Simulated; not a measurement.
**GdCu: two electronic states of one cell**

An SCF can end in more than one state. Here GdCu, a database structure at a slightly changed volume, is run from each state found earlier: which lies lowest, and what else changes?

Method: DFT, PBE, plane waves, PAW.

## (1) The cell

It takes space group Pm-3m (No. 221, cubic). The conventional cell has a = 3.512 Å, b = 3.512 Å, c = 3.512 Å, α = 90.00°, β = 90.00°, γ = 90.00°. Around Gd (site symmetry m-3m) lie 8 Cu at 3.04 Å. Cu (site symmetry m-3m) is surrounded by 8 Gd at 3.04 Å.

Coordinates:

```
Gd Cu
1.0
     3.51220    0.00000    0.00000
     0.00000    3.51220    0.00000
     0.00000    0.00000    3.51220
Gd Cu
1 1
Direct
  0.50000 0.50000 0.50000
  0.00000 0.00000 0.00000
```

The states: A, Gd1 up (collinear spin); B, no atom with a moment over 0.3 μB (no spin polarisation). Each run reads its own saved solution as saved_state.

## (2) State A: the run

File input.yaml:

```yaml
crystal:
  lattice:
    - [3.5121991, 0.0, 0.0]
    - [0.0, 3.5121991, 0.0]
    - [0.0, 0.0, 3.5121991]
  atoms:
    - { symbol: Gd, position: [0.5, 0.5, 0.5] }
    - { symbol: Cu, position: [0.0, 0.0, 0.0] }
kpoints:
  mp_grid: { grid: [7, 7, 7], shift: [0, 0, 0] }
  band_path:
    path:
      - [0.0, 0.0, 0.0]
      - [0.0, 0.5, 0.0]
      - [0.5, 0.5, 0.0]
      - [0.0, 0.0, 0.0]
      - [0.5, 0.5, 0.5]
      - [0.0, 0.5, 0.0]
      - [0.5, 0.5, 0.5]
      - [0.5, 0.5, 0.0]
    npoints: 8
magnetization:
  spin_polarized: true
scf:
  occupations: { method: fermi_dirac }
  lower_state_search: "off"
  max_iter: 200
hamiltonian:
  pseudopotentials: { kind: paw }
  xc: pbe
basis:
  ecutwfc: 420
  fft_grid_basis: typed
output:
  forces: true
  stress: true
  eigenvalues: true
  bader: true
  populations: true
  elf: true
  write_potential: true
  volumetric_format: npy
  dos:
    e_range: [-12, 8]
    de: 0.05
    projected: { site_lists: { Cu: [Cu], Gd: [Gd] } }
checkpoint:
  read: saved_state
```

What it wrote, shortened:

```text
Warning: checkpoint.read: basis.xc_grid differs: saved 1, current 2 (points along each axis for each point of the dense box; where the key is left out runs that use forces, runs that use the stress, dielectric runs by a finite field, finite-displacement phonons, runs of [...]
Warning: RAYON_NUM_THREADS=1 ignored (pool sized by the plan → 1); use --threads N
Gd: projections on atomic orbitals take those of the free atom [Kr 4d10] 4f7 5s2 5p6 5d1 6s2, of charge +0.00 (hamiltonian.pseudopotentials.projection_atoms); the dataset's partial waves leave at most 2.5e-4 of an orbital's norm unspanned inside its sphere
[...]
Pseudopotentials: kind: paw
Pseudopotential: Gd, paw, valence charge 18, recommended cutoff 420 eV (normal), Gd.paw
Pseudopotential: Cu, paw, valence charge 19, recommended cutoff 420 eV (normal), Cu.paw
Functional definition: PBE
[...]
Crystal: 2 atoms, lattice volume = 43.325 Å³
Basis set: ecut = 420 eV, 847 PW (Γ), exchange–correlation on 48×48×48 points (8 copies of the dense FFT grid, shifted against one another)
Bands: 25, of which v1, the nominal top of the filled ones, is band 19 counted from 1 (18 counted from 0)
Symmetry: 48 space group operations
Space group: Pm-3m (ITA 221), of the structure as read, at distance tolerance 3.5e-5 Å
k-points: 20 of 343
[...]
SCF iter   1: F=—  HF=-15957.837467 eV  |F-HF|=—  |Δ(HF+E_count)|=         —  Δρ=1.67e-3 (↑1.59e-3 ↓1.67e-3)  dr2=4.72e-4  dr2_m=1.93e-4  M=7.225 μB ∫|m|=7.226 μB  β_m=0.30  ethr=1.33e-6  ⟨swp⟩=2.3  Hψ=5697  notcnv=0
[...]
spin=Collinear: Kerker preconditioning applied to the charge; magnetization (m = ρ↑ − ρ↓) channel mixes plain (no charge-response kernel on spin).
[...]
SCF iter   8: F=-15957.843017 eV  HF=-15957.843017 eV  |F-HF|=5.90e-9  |Δ(HF+E_count)|=   9.56e-8  Δρ=1.73e-6 (↑1.55e-6 ↓1.73e-6)  dr2=3.98e-9  dr2_m=3.40e-10  M=7.241 μB ∫|m|=7.243 μB  ethr=2.70e-10  ⟨swp⟩=7.1  Hψ=6679  notcnv=0
[...]
NSCF: frozen V_eff on 57 k-points
SCF converged after 8 iterations
Magnetization: 7.2415 μB (22.1207 up, 14.8793 down)
Absolute magnetization: 7.2443 μB (∫|ρ↑−ρ↓|, with the PAW one-centre terms)
Spin contamination: 0.0301 ħ² per cell (⟨S²⟩ above its minimum at these occupations)
Per-site moments (μB) at R_I (Å): [(7.005478313004004, 1.2546821280463973), (0.038132901124768984, 1.2546821280463973)]
Free energy (F): -15957.843017 eV
[...]
E sigma→0 (E₀):  -15957.805967 eV
Entropy (-TS):   -0.074101 eV (-37.050 meV/atom)
Fermi energy:    14.011493 eV
[...]
--- Forces (eV/Å), atoms counted from 1 ---
  atom   1  Gd     0.00000000     0.00000000     0.00000000
  atom   2  Cu    -0.00000000     0.00000000     0.00000000
[...]
--- Stress (GPa, compression-positive) ---
        0.125881       0.000000       0.000000
        0.000000       0.125881      -0.000000
        0.000000      -0.000000       0.125881
  P = ⅓ Tr σ = 0.1259 GPa (1.259 kbar)
--- Band table (eV; the first three rows and the last of 40) ---
[... band rows left out ...]
[...]
--- Löwdin populations: 2 sites ---
  site symbol       q [e]    m [muB]
     0     Gd     18.2116     7.2350
     1     Cu     18.6336     0.0015
  spilling = 0.004185 (of n_electrons = 37.000000)
--- Bader charges: 2 sites ---
  site symbol  charge [e]  shift [e]    m [muB]
     0     Gd      1.1675     0.0000     7.1277
     1     Cu     -1.1675     0.0000     0.1138
  estimated error of the sums over rays = 2.7e-4 e
```

Wall time 11 s (1 thread of an Arm CPU, shared host); peak memory 0.35 GiB.

## (3) What state A looks like

Counts of states in windows (eV from the Fermi level; tetrahedra), total and projected:

```csv
from,to,total,up,down,Cu d,Gd d,Gd f
-7.0,-6.0,0.01,0.01,0.00,0.00,0.00,0.00
-6.0,-5.0,0.17,0.11,0.06,0.00,0.01,0.01
-5.0,-4.0,7.44,7.25,0.19,0.11,0.09,6.89
-4.0,-3.0,4.86,2.57,2.29,3.64,0.63,0.07
-3.0,-2.0,6.49,3.06,3.43,5.71,0.38,0.06
-2.0,-1.0,0.42,0.28,0.13,0.07,0.21,0.01
-1.0,0.0,1.66,0.84,0.82,0.15,0.95,0.13
0.0,1.0,8.05,0.88,7.18,0.13,1.14,6.49
```

The bands computed are complete only to about 1.6 eV above the Fermi level.

By element, from the tables in the log (a charge is positive for electrons lost): Löwdin charges also hold the electrons that the projection spills.

```csv
element,atoms,Bader charge (e),Bader volume (Å³),Löwdin charge (e),"Bader moment, size (μB)"
Gd,1,+1.17,20.2,-0.21,7.13
Cu,1,-1.17,23.2,+0.37,0.11
```

Löwdin charges rest on a small set of atomic orbitals that misses 0.4 % of the electrons, so they need not add up to the cell's charge and can differ from Bader's even in sign.

The main site moments: Gd1 up.

## (4) State B: the run

input.yaml, as its differences from that of step 2:

```diff
@@ -10,15 +10,4 @@
   mp_grid: { grid: [7, 7, 7], shift: [0, 0, 0] }
-  band_path:
-    path:
-      - [0.0, 0.0, 0.0]
-      - [0.0, 0.5, 0.0]
-      - [0.5, 0.5, 0.0]
-      - [0.0, 0.0, 0.0]
-      - [0.5, 0.5, 0.5]
-      - [0.0, 0.5, 0.0]
-      - [0.5, 0.5, 0.5]
-      - [0.5, 0.5, 0.0]
-    npoints: 8
 magnetization:
-  spin_polarized: true
+  spin_polarized: false
 scf:
```

What it wrote, shortened:

```text
Warning: checkpoint.read: basis.xc_grid differs: saved 1, current 2 (points along each axis for each point of the dense box; where the key is left out runs that use forces, runs that use the stress, dielectric runs by a finite field, finite-displacement phonons, runs of [...]
Warning: RAYON_NUM_THREADS=1 ignored (pool sized by the plan → 1); use --threads N
Gd: projections on atomic orbitals take those of the free atom [Kr 4d10] 4f7 5s2 5p6 5d1 6s2, of charge +0.00 (hamiltonian.pseudopotentials.projection_atoms); the dataset's partial waves leave at most 2.5e-4 of an orbital's norm unspanned inside its sphere
band count auto-derived: 25 (N_el = 37.0; filled up to band 19; 23 by the electrons, moments and atoms)
[...]
[... 4 set-up lines as earlier in the session ...]
[...]
Crystal: 2 atoms, lattice volume = 43.325 Å³
[...]
SCF iter   8: F=-15950.852288 eV  HF=-15950.852288 eV  |F-HF|=3.77e-10  |Δ(HF+E_count)|=   6.77e-8  Δρ=6.82e-6  dr2=7.87e-9  ethr=2.70e-10  ⟨swp⟩=8.2  Hψ=3254  notcnv=0
[...]
SCF converged after 8 iterations
Free energy (F): -15950.852288 eV
[...]
E sigma→0 (E₀):  -15950.436888 eV
Entropy (-TS):   -0.830801 eV (-415.400 meV/atom)
Fermi energy:    13.670798 eV
[...]
--- Forces (eV/Å), atoms counted from 1 ---
  atom   1  Gd     0.00000000    -0.00000000     0.00000000
  atom   2  Cu    -0.00000000     0.00000000    -0.00000000
[...]
--- Stress (GPa, compression-positive) ---
       -0.761761       0.000000       0.000000
        0.000000      -0.761761       0.000000
        0.000000       0.000000      -0.761761
  P = ⅓ Tr σ = -0.7618 GPa (-7.618 kbar)
--- Band table (eV; the first three rows and the last of 20) ---
[... band rows left out ...]
[...]
--- Löwdin populations: 2 sites ---
  site symbol       q [e]
     0     Gd     18.1650
     1     Cu     18.6588
  spilling = 0.004763 (of n_electrons = 37.000000)
--- Bader charges: 2 sites ---
  site symbol  charge [e]  shift [e]
     0     Gd      1.0770     0.0000
     1     Cu     -1.0770     0.0000
  estimated error of the sums over rays = 2.7e-4 e
```

Run time: 7.2 s. Hardware: 1 thread of an Arm CPU, shared host; peak memory 0.33 GiB.

## (5) What state B looks like

States per cell by energy window, from dos.tsv and pdos.tsv (tetrahedra; eV from the Fermi level):

```csv
from,to,total,Cu d,Gd d,Gd f
-6.0,-5.0,0.10,0.00,0.00,0.00
-5.0,-4.0,0.34,0.02,0.03,0.00
-4.0,-3.0,3.56,2.48,0.49,0.02
-3.0,-2.0,7.74,6.90,0.38,0.06
-2.0,-1.0,0.40,0.12,0.14,0.02
-1.0,0.0,8.60,0.16,0.75,7.24
0.0,1.0,7.63,0.10,0.78,6.44
1.0,2.0,1.63,0.06,1.22,0.08
```

The bands computed are complete only to about 2.6 eV above the Fermi level.

Gathered by element (positive charge: electrons given up): Löwdin charges also hold the electrons that the projection spills.

```csv
element,atoms,Bader charge (e),Bader volume (Å³),Löwdin charge (e)
Gd,1,+1.08,20.2,-0.16
Cu,1,-1.08,23.1,+0.34
```

Löwdin charges rest on a small set of atomic orbitals that misses 0.5 % of the electrons, so they need not add up to the cell's charge and can differ from Bader's even in sign.

## (6) Comparison

```csv
state,free energy (meV/atom),largest site moment (μB),size of the net moment (μB/cell),gap (eV),pressure (GPa),largest force (eV/Å),SCF cycles
A,0.0,7.00,7.24,metal,0.1,0.00,8
B,3495.4,–,–,metal,-0.8,0.00,8
```

What this shows: State A wins by 3495.4 meV per atom over B. At the same volume their pressures differ by 0.9 GPa. Not all runs allow spin: where it is off, the gap in energy is mostly the cost of forbidding moments, not two ends of one search.

Keep in mind: an open f shell without a U or exact exchange, whose levels then sit too near the Fermi level; open f shell without moments.
